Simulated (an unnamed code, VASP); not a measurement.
**Al35RuN36 (Ru_Al) in two plane-wave programs**

Wanted: the spread between two codes on one cell, functional and k mesh. The cell is taken from a series of runs on this material, whose earlier steps may have relaxed, scaled, displaced or heated it; both programs get it as it stands.

Method: plane waves, with VASP 6.6.1 beside it; r2SCAN, in the unnamed code.

### Step 1. Set-up

The cell holds 72 atoms: 35 Al, 36 N and 1 Ru. Cell: a = 9.320 Å, b = 9.320 Å, c = 9.956 Å, α = 90.0°, β = 90.0°, γ = 120.0°. It derives from AlN (AlN (P6_3mc)). Nearest the centre at fractional (0.444, 0.556, 0.500): Ru72 at 0.15 Å, N55 at 1.90 Å, N40 at 1.97 Å, N56 at 1.98 Å, N52 at 1.99 Å, N53 at 3.02 Å, Al7 at 3.08 Å, Al18 at 3.08 Å.

As a file:

```
Al N Ru
1.0
     9.31957    0.00000    0.00000
    -4.65978    8.07098    0.00000
     0.00000    0.00000    9.95648
Al N Ru
35 36 1
Direct
  0.22247 0.11158 0.24971
  0.10766 0.21782 0.50234
  0.22210 0.11120 0.75117
  0.11103 0.22204 0.99958
  0.21867 0.44329 0.24538
  0.10849 0.55848 0.50281
  0.22094 0.44428 0.75064
  0.11113 0.55681 0.99940
  0.22236 0.77859 0.24965
  0.11124 0.88972 0.50025
  0.22218 0.77883 0.75130
  0.11136 0.88961 0.00072
  0.55594 0.11160 0.24923
  0.44271 0.21685 0.50286
  0.55667 0.11208 0.75133
  0.44415 0.22187 0.99938
  0.55813 0.44283 0.24488
  0.55675 0.44422 0.75074
  0.44481 0.55620 0.00130
  0.55769 0.78230 0.24544
  0.44251 0.89244 0.50281
  0.55673 0.78007 0.75063
  0.44415 0.88983 0.99943
  0.88919 0.11176 0.24957
  0.77831 0.22265 0.50046
  0.88886 0.11214 0.75125
  0.77810 0.22287 0.00056
  0.88937 0.44503 0.24923
  0.78405 0.55822 0.50284
  0.88890 0.44432 0.75133
  0.77911 0.55684 0.99940
  0.88940 0.77854 0.24972
  0.78316 0.89332 0.50238
  0.88978 0.77886 0.75116
  0.77893 0.88994 0.99958
  0.22262 0.11253 0.44102
  0.11119 0.22191 0.19025
  0.22210 0.11161 0.94098
  0.11127 0.22247 0.69137
  0.21183 0.44018 0.43810
  0.11130 0.55666 0.18991
  0.22331 0.44570 0.94162
  0.11143 0.55625 0.69165
  0.22238 0.77860 0.44096
  0.11153 0.88947 0.19145
  0.22212 0.77887 0.94100
  0.11153 0.88944 0.69045
  0.55622 0.11168 0.44029
  0.44438 0.22157 0.18990
  0.55604 0.11205 0.94101
  0.44481 0.22227 0.69164
  0.56181 0.43905 0.43777
  0.44507 0.55588 0.19678
  0.55532 0.44567 0.94166
  0.44503 0.55603 0.69030
  0.56091 0.78924 0.43816
  0.44427 0.88963 0.18994
  0.55525 0.77766 0.94161
  0.44473 0.88957 0.69165
  0.88907 0.11192 0.44032
  0.77827 0.22268 0.19116
  0.88889 0.11207 0.94102
  0.77826 0.22272 0.69064
  0.88928 0.44475 0.44029
  0.77943 0.55665 0.18995
  0.88893 0.44492 0.94099
  0.77869 0.55615 0.69162
  0.88844 0.77834 0.44103
  0.77906 0.88977 0.19025
  0.88937 0.77887 0.94098
  0.77854 0.88972 0.69140
  0.44555 0.55537 0.48506
```

### Step 2. The unnamed code: single point, r2SCAN

The unnamed code runs on its PAW soft_1 files.

With cell and atoms fixed, the geometry can't cause a difference; cores, projectors, grids and the points listed under the comparison can.

Input file input.yaml:

```yaml
crystal:
  checkpoint: "../qp1.relax.run"
  host: checkpoint
basis:
  ecutwfc: 500
  xc_grid: 2
hamiltonian:
  xc: r2scan
  pseudopotentials: { kind: paw, paw: { folder: soft_1 } }
kpoints:
  mp_grid: { grid: [2, 2, 2], shift: [0.5, 0.5, 0.5] }
scf:
  occupations: { method: fermi_dirac, width: 0.01 }
  max_iter: 80
output:
  forces: true
  eigenvalues: true
  charged_corrections: { defect_position: [0.444444, 0.555556, 0.499602] }
checkpoint:
  read: "../qp1.relax.run"
  write: "../qp1.point_neutral.run"
  compress: false
  write_wavefunctions: false
  write_every: 100000
magnetization:
  spin_polarized: true
  initial_magnetization: 1
  spin_locking: { lock_magnetization: hard }
```

Run with:

```console
dft run input.yaml --threads 4 --pin off --max-ram 15073MiB --backend cpu --events-out ev --progress --plain --runs-dir out
```

Numbers of over 12 decimals in the logs are rounded to 6 here.

The log of the run:

```text
Warning: This run holds its total moment fixed (magnetization.spin_locking.lock_magnetization: hard) and mixes its density by anderson or broyden (scf.mixing.algorithm, typed or taken by auto). Slabs with a fixed moment have converged under broyden above another state at the same moment, at the default mixing steps and at smaller ones, and under scf.lower_state_search: standard, light or off a state that such a mixer [...]
checkpoint.read: neither the saved density nor the saved orbitals are used: the state is of another total charge, and does not settle where this run's electrons and spins go. The run starts from its atoms. Which states do: the manual's quickstart, A charge series.
crystal.checkpoint: the structure is that of <dir>, a `relax` run, at its step 6: its result, under r2scan at a charge of 1 e; 72 atoms read, 0 with a starting moment; this deck's charge is 0 e; no density is read with it (checkpoint.read); crystal.structure_sha256 for this input is
Engine: dft, aarch64-unknown-linux-gnu
Pseudopotentials: kind: paw
Pseudopotential: Al, paw, valence charge 3, recommended cutoff 500 eV (meta_gga), soft_1/Al.paw
Pseudopotential: N, paw, valence charge 5, recommended cutoff 500 eV (meta_gga), soft_1/N.paw
Pseudopotential: Ru, paw, valence charge 16, recommended cutoff 500 eV (meta_gga), soft_1/Ru.paw
Functional definition: r2SCAN
  parameter k0 = 0.174
  parameter k1 = 0.065
  parameter a1 = 4.9479
  exchange = r2scan_x(k0 = k0, k1 = k1, a1 = a1)
  correlation = r2scan_c
Crystal: 72 atoms, lattice volume = 748.907 Å³
Basis set: ecut = 500 eV, 18913 PW (Γ), exchange–correlation on 144×144×150 points (8 copies of the dense FFT grid, shifted against one another)
Bands: 223, of which v1, the nominal top of the filled ones, is band 151 counted from 1 (150 counted from 0)
Symmetry: 1 space group operations
Space group: P1 (ITA 1), of the structure as read, at distance tolerance 9.1e-5 Å
Magnetic group: BNS 1.1 (UNI 1), of the structure as read, at distance tolerance 9.1e-5 Å
k-points: 4 of 8 (time reversal used)
Non-local potential: Al, projectors of the file, l = 0: 2, l = 1: 2, l = 2: 1
Non-local potential: N, projectors of the file, l = 0: 2, l = 1: 2, l = 2: 1
Non-local potential: Ru, projectors of the file, l = 0: 3, l = 1: 2, l = 2: 2, l = 3: 1
PAW form: soft (Blöchl's): semilocal exchange-correlation on the pseudo side does not see the compensation charge
PAW frozen core: Al, regenerated for the run's functional (the file was generated under x = pbe(κ = 0.804, μ = 0.219515), c = pbe(β = 0.066725))
PAW frozen core: N, regenerated for the run's functional (the file was generated under x = pbe(κ = 0.804, μ = 0.219515), c = pbe(β = 0.066725))
PAW frozen core: Ru, regenerated for the run's functional (the file was generated under x = pbe(κ = 0.804, μ = 0.219515), c = pbe(β = 0.066725))
PAW one-centre angular grid: Al, 302 points (default); XC on 160 Gauss nodes
PAW one-centre angular grid: N, 302 points (default); XC on 160 Gauss nodes
PAW one-centre angular grid: Ru, 590 points (default); XC on 160 Gauss nodes
Initial density: superposition of atomic densities (chi_scale 0.1, normalization cell, long waves kept (reshape's long-wave potential 0.03 eV rms))
Starting moments: Σ|m| = 1 μB on 72 of 72 sites
Initial wavefunctions: pseudopotential atomic-orbital guess
Functional: x = r2scan, c = r2scan; τ floored in thin density (d = 2e-4 eV/Å³)
SCF iter   1: F=—  HF=-38467.703280 eV  |F-HF|=—  |Δ(HF+E_count)|=         —  Δρ=4.31e-2 (↑4.25e-2 ↓4.31e-2)  dr2=6.52e1  dr2_τ=2.25e0  dr2_m=4.66e-2  M=1.000 μB ∫|m|=1.004 μB  β_m=1.00  ethr=3.10e-3  ⟨swp⟩=6.0  Hψ=6966  notcnv=0  defer=408
preconditioner: auto → Resta (q_TF=auto, 2.344 Å⁻¹)  ε∞=3.9  [insulator: Δε(μ)=0.265 eV  Ē_g=13.661 eV  σ=0.010 eV  W_gap=1.00  n_scr=162 (ndim 8)  ℏωp=23.2 eV  f_vac=0.000  D(μ)=0.00/eV (n_scr^D=0)  ε∞_Penn≈3.9]
spin=Collinear: Resta preconditioning applied to the charge; magnetization (m = ρ↑ − ρ↓) channel mixes plain (no charge-response kernel on spin).
SCF iter   2: F=—  HF=-38609.577250 eV  |F-HF|=—  |Δ(HF+E_count)|=    1.42e2  Δρ=3.19e-2 (↑3.15e-2 ↓3.19e-2)  dr2=3.59e1  dr2_τ=7.53e-2  dr2_m=1.48e-2  M=1.000 μB ∫|m|=1.046 μB  β_m=1.00  ethr=3.10e-3  ⟨swp⟩=2.0  Hψ=3243  notcnv=0  defer=537  κ⁻¹=1.0e0(r=1)
[...]
atom  67  N      0.28992934     0.13852940     0.02036387
  atom  68  N      0.10062628     0.09327652    -0.26322324
  atom  69  Al    -0.07668373    -0.07741287    -0.15784034
  atom  70  Al    -0.09813502    -0.02788601     0.05788537
  atom  71  N      0.08862244     0.00272019     0.02516744
  atom  72  N      0.12787858     0.17771466     0.26875135
  max |Σ_I F_I| component: 3.72e-2 eV/Å
--- Band table (eV; the first three rows and the last of 8) ---
  k-point 0 ↑: bands = [... 147 lower, 6.8654, 9.3642, 9.4163, 10.4646, 10.9321, 11.3180, 13.1035, 13.1587, ... 68 higher]
  k-point 1 ↑: bands = [... 147 lower, 6.8655, 9.3641, 9.4164, 10.4614, 10.9363, 11.3180, 13.1024, 13.1568, ... 68 higher]
  k-point 2 ↑: bands = [... 147 lower, 6.8882, 9.3487, 9.4043, 10.5068, 11.0811, 11.3170, 12.6761, 13.0175, ... 68 higher]
  k-point 3 ↓: bands = [... 147 lower, 6.8881, 9.5747, 9.5998, 11.2331, 11.5197, 11.7249, 12.7068, 13.0807, ... 68 higher]
```

Run time: 9.1 min. Hardware: 4 threads of Arm Neoverse V1, shared host; peak memory 4.8 GiB.

### Step 3. VASP: single point, r2SCAN

The same cell, functional, mesh and smearing now go to VASP, with its own data sets.

Lines of VASP's logs that name or quote its potential files are left out.

Input file INCAR:

```
SYSTEM = Al35RuN36
PREC = Accurate
ENCUT = 580
EDIFF = 1E-06
NELM = 200
ISMEAR = -1
SIGMA = 0.01
LREAL = Auto
ALGO = Normal
METAGGA = R2SCAN
LASPH = .TRUE.
NBANDS = 200
ISPIN = 2
MAGMOM = 0 0 0 0 0 0 0 0 0 0 0 0 -0 0 0 0 0 0 -0 0 0 0 0 -0 -0 0 0 -0 0 0 -0 0 0 -0 -0 0 0 0 0 0.04 0 0 0 0 0 0 0 0.02 0 0 0 0.04 -0 0 0.01 0.04 0 0 0 0 0 0 0 0 -0 0 -0 0 -0 -0 -0 0.4
LMAXMIX = 4
LORBIT = 11
LWAVE = .FALSE.
LCHARG = .FALSE.
ISIF = 2
ISYM = 0
NUPDOWN = 1
GGA_COMPAT = .FALSE.
LMIXTAU = .TRUE.
KPAR = 4
```

Input file POSCAR:

```
Al35RuN36
1.0
    9.3195655359      0.0000000860      0.0000000000
   -4.6597828424      8.0709804634      0.0000000000
    0.0000000000      0.0000000000      9.9564777190
Al N Ru
35 36 1
Direct
    0.2224652422      0.1115837752      0.2497110372
    0.1076605083      0.2178172431      0.5023425701
    0.2221026245      0.1111997600      0.7511665844
    0.1110342265      0.2220369279      0.9995798368
    0.2186682582      0.4432890697      0.2453777934
    0.1084896083      0.5584772091      0.5028121674
    0.2209354156      0.4442767401      0.7506378601
    0.1111337957      0.5568132400      0.9994047220
    0.2223635152      0.7785856624      0.2496471208
    0.1112404383      0.8897167141      0.5002547015
    0.2221778723      0.7788326386      0.7513031161
    0.1113628662      0.8896131613      0.0007238679
    0.5559356917      0.1115953185      0.2492304525
    0.4427142862      0.2168460037      0.5028582743
    0.5566650932      0.1120791103      0.7513341991
    0.4441471008      0.2218703031      0.9993778924
    0.5581334145      0.4428330001      0.2448756964
    0.5567517382      0.4442202800      0.7507424395
    0.4448086371      0.5562018370      0.0012967262
    0.5576854382      0.7822960771      0.2454444045
    0.4425101109      0.8924428140      0.5028075150
    0.5567310579      0.7800710495      0.7506257825
    0.4441498967      0.8898270315      0.9994292390
    0.8891884704      0.1117621713      0.2495660041
    0.7783086698      0.2226470013      0.5004557403
    0.8888637436      0.1121427388      0.7512518435
    0.7781034507      0.2228681796      0.0005609068
    0.8893669714      0.4450273276      0.2492338746
    0.7840534311      0.5582224320      0.5028355590
    0.8889048082      0.4443212240      0.7513320413
    0.7791126406      0.5568398471      0.9993967097
    0.8894024787      0.7785423234      0.2497238258
    0.7831617956      0.8933154201      0.5023821598
    0.8897776513      0.7788648257      0.7511649020
    0.7789252792      0.8899410283      0.9995754369
    0.2226166466      0.1125318213      0.4410230664
    0.1111881792      0.2219094018      0.1902524084
    0.2220958296      0.1116066935      0.9409783192
    0.1112721428      0.2224701331      0.6913747641
    0.2118277253      0.4401754473      0.4380955490
    0.1112957663      0.5566594836      0.1899088542
    0.2233133429      0.4456999264      0.9416215880
    0.1114319853      0.5562505758      0.6916528190
    0.2223795243      0.7786036365      0.4409607512
    0.1115255785      0.8894749056      0.1914490431
    0.2221172558      0.7788728572      0.9410041914
    0.1115265901      0.8894409003      0.6904483841
    0.5562220612      0.1116842403      0.4402895773
    0.4443795803      0.2215703548      0.1899034850
    0.5560377395      0.1120502623      0.9410050044
    0.4448079223      0.2222691833      0.6916353020
    0.5618094400      0.4390506868      0.4377672329
    0.4450696249      0.5558832489      0.1967801605
    0.5553230049      0.4456730969      0.9416596724
    0.4450276843      0.5560323354      0.6902968523
    0.5609075811      0.7892375721      0.4381603838
    0.4442698884      0.8896336992      0.1899359636
    0.5552482138      0.7776638099      0.9416112798
    0.4447308279      0.8895667469      0.6916520208
    0.8890689578      0.1119165672      0.4403188313
    0.7782716244      0.2226834230      0.1911563691
    0.8888853238      0.1120687107      0.9410173803
    0.7782616180      0.2227154326      0.6906448654
    0.8892796820      0.4447510479      0.4402898462
    0.7794341429      0.5566459736      0.1899484081
    0.8889285263      0.4449221898      0.9409910497
    0.7786936536      0.5561474571      0.6916217569
    0.8884436426      0.7783396715      0.4410338580
    0.7790553116      0.8897682993      0.1902453942
    0.8893721220      0.7788663330      0.9409822047
    0.7785382044      0.8897224199      0.6914024927
    0.4455475941      0.5553743139      0.4850581817
```

Input file KPOINTS:

```
Points of the shifted mesh
8
Reciprocal
 0.2500000000  0.2500000000  0.2500000000 1
 0.2500000000  0.2500000000  0.7500000000 1
 0.2500000000  0.7500000000  0.2500000000 1
 0.2500000000  0.7500000000  0.7500000000 1
 0.7500000000  0.2500000000  0.2500000000 1
 0.7500000000  0.2500000000  0.7500000000 1
 0.7500000000  0.7500000000  0.2500000000 1
 0.7500000000  0.7500000000  0.7500000000 1
```

PAW data sets: Al, N and Ru_pv (PBE family, release 64).

Run with:

```console
mpirun -np 8 vasp_std
```

The log of the run:

```text
[banner, memory and clock lines left out]
running    8 mpi-ranks, on    1 nodes
[...]
|                                                                             |
|           W    W    AA    RRRRR   N    N  II  N    N   GGGG   !!!           |
|           W    W   A  A   R    R  NN   N  II  NN   N  G    G  !!!           |
|           W    W  A    A  R    R  N N  N  II  N N  N  G       !!!           |
|           W WW W  AAAAAA  RRRRR   N  N N  II  N  N N  G  GGG   !            |
|           WW  WW  A    A  R   R   N   NN  II  N   NN  G    G                |
|           W    W  A    A  R    R  N    N  II  N    N   GGGG   !!!           |
|                                                                             |
|     For optimal performance we recommend to set                             |
|       NCORE = 2 up to number-of-cores-per-socket                            |
|     NCORE specifies how many cores store one orbital (NPAR=cpu/NCORE).      |
|     This setting can greatly improve the performance of VASP for DFT.       |
[...]
|                                                                             |
|     You enforced a specific xc type in the INCAR file but a different       |
|     [... a line on the potential file left out ...]
|     I HOPE YOU KNOW WHAT YOU ARE DOING!                                     |
|                                                                             |

 LDA part: xc-table for (None), standard interpolation
 POSCAR, INCAR and KPOINTS ok, starting setup
[...]
entering main loop
       N       E                     dE             d eps       ncg     rms          rms(c)
DAV:   1     0.132371813481E+04    0.13237E+04   -0.15615E+05  6464   0.154E+03
DAV:   2    -0.700221345885E+03   -0.20239E+04   -0.19366E+04  7864   0.316E+02
DAV:   3    -0.861948819691E+03   -0.16173E+03   -0.16016E+03  7632   0.957E+01
DAV:   4    -0.864879773122E+03   -0.29310E+01   -0.29147E+01  7648   0.133E+01
[...]
DAV:  18    -0.703490266736E+03    0.22243E-05   -0.14354E-05  7168   0.106E-02    0.792E-03
DAV:  19    -0.703490269339E+03   -0.26033E-05   -0.43001E-06  5560   0.581E-03    0.591E-03
DAV:  20    -0.703490269860E+03   -0.52105E-06   -0.20654E-06  4688   0.323E-03
   1 F= -.70349027E+03 E0= -.70349027E+03  d E =-.249210E-09  mag=     1.0000
```

Parts of OUTCAR (step 3):

```text
  FREE ENERGIE OF THE ION-ELECTRON SYSTEM (eV)
  ---------------------------------------------------
  free  energy   TOTEN  =      -703.4902698605 eV

  energy  without entropy=     -703.4902698602  energy(sigma->0) =     -703.49026986

 magnetization (x)
# of ion       s       p       d       tot
------------------------------------------
    1        0.000   0.000   0.000   0.000
    2        0.003   0.003   0.000   0.005
    3        0.000   0.000   0.000   0.000
    4        0.000   0.000   0.000   0.000
    5       -0.000  -0.000   0.000  -0.000
    6        0.003   0.002   0.000   0.005
    7        0.001   0.001   0.000   0.001
    8        0.000   0.000   0.000   0.000
    9        0.000   0.000   0.000   0.000
   10        0.000   0.000   0.000   0.000
   11        0.000   0.000   0.000   0.000
   12        0.000   0.000   0.000   0.000
   13       -0.000  -0.000   0.000  -0.000
[...]
--------------------------------------------------
tot          0.026   0.180   0.509   0.715
```

The cell holds one magnetic atom, so no antiferromagnetic order fits into it.

### Step 4. Comparison

Known differences besides the potentials themselves: VASP starts from the moments at which the unnamed code ended; VASP keeps PBE cores, the unnamed code makes them for the functional; the data sets hold 301 valence electrons in the unnamed code (on its PAW soft_1 files) and 299 in VASP; the cutoff is 500 eV in the unnamed code and 580 eV in VASP (PREC = Accurate, projectors in real space); site moments are counted in spheres of each program's own size. Total energies have different zeros and are not compared.

Both answers:

```tsv
quantity	unnamed code	VASP	difference
total moment, fixed by the input (μB)	1.00	1.00	0.00
moment on Ru72 (μB)	0.40	0.55	-0.15
```

Forces on 7 of the 72 atoms, those with the largest forces and the largest differences (eV/Å; atoms numbered as in POSCAR):

```tsv
atom	unnamed code x, y, z	VASP x, y, z
Al2	0.252, 0.907, -0.295	0.249, 0.908, -0.283
Al14	-0.002, 1.050, -0.438	0.001, 1.048, -0.425
Al21	0.859, -0.401, -0.435	0.857, -0.408, -0.421
N40	-1.620, -0.959, -0.391	-1.680, -0.979, -0.405
N52	1.876, -1.638, -0.296	1.912, -1.652, -0.306
N55	0.036, 0.045, 1.205	0.035, 0.044, 1.242
N56	-0.452, 2.431, -0.338	-0.458, 2.447, -0.345
```

The forces differ by 7.4 meV/Å r.m.s., which is 1.9 % of the r.m.s. force of 0.382 eV/Å (both taken over all components).

### Step 5. Summary of results

```
r.m.s. force difference (single point, r2SCAN) : 1.9 % of the r.m.s. force
```

The r.m.s. force difference is 1.9 % of the r.m.s. force (single point, r2SCAN), within the 3 % picked in this series as the mark of a large difference. The data sets hold unlike numbers of valence electrons (301 in the unnamed code and 299 in VASP), so part of the differences may come from the potentials. How closely two codes agree says nothing of how well the functional describes the real material.

[Lines on the potential files, build, host, timing and source positions are cut from VASP's logs without a mark.]

[Logs are printed without paths, hosts, clocks, repeated set-up lines and the standing remarks that a program may print on its own settings, such as how far it seeks lower states.]

[Hosts, paths, dates, database ids (printed as entryN), source tags and the programs' standing remarks are cut or masked in the printed files.]

[VASP runs that did not converge can be left out without a line of their own.]
